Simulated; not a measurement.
Input and command of a plane-wave DFT calculation:

```yaml
crystal:
  lattice:
    - [-3.6014526561, 0.0, 0.0]
    - [0.0, -3.6014526561, 0.0]
    - [-0.7202905312, 0.0, 10.4562296589]
  atoms:
    - { symbol: Zr, position: [0.85984, 1.0, 0.7008] }
    - { symbol: Zr, position: [0.95984, 1.0, 0.2008] }
    - { symbol: Zr, position: [0.30984, 0.5, 0.9508] }
    - { symbol: Zr, position: [0.40984, 0.5, 0.4508] }
    - { symbol: O, position: [0.8401624952, 0.5, 0.7991875238] }
    - { symbol: O, position: [0.9401624952, 0.5, 0.2991875238] }
    - { symbol: O, position: [-0.0098375048, 0.5, 0.0491875238] }
    - { symbol: O, position: [-0.1098375048, 0.5, 0.5491875238] }
    - { symbol: O, position: [0.3295175048, 0.0, 0.8524124762] }
    - { symbol: O, position: [0.4295175048, 0.0, 0.3524124762] }
    - { symbol: O, position: [0.4795175048, 1.0, 0.1024124762] }
    - { symbol: O, position: [0.3795175048, 1.0, 0.6024124762] }
basis:
  ecutwfc: 500
kpoints:
  mp_grid: { grid: [6, 6, 3] }
hamiltonian:
  xc: r2scan
scf:
  occupations: { method: gaussian, width: 0.05 }
output:
  forces: true
  stress: true
  eigenvalues: true
```

```bash
dft run input.yaml --threads 2 --pin off --max-ram 5120MiB --backend cpu --events-out ev --progress --plain --runs-dir out
```

Processor: Arm Neoverse V2, 2 threads, on a host shared with other jobs.

Problem. How long does it run, and how much memory does it take?

Solution. About 37 s on 2 threads of Arm Neoverse V2, with other jobs on the host, peak memory 0.73 GiB. 
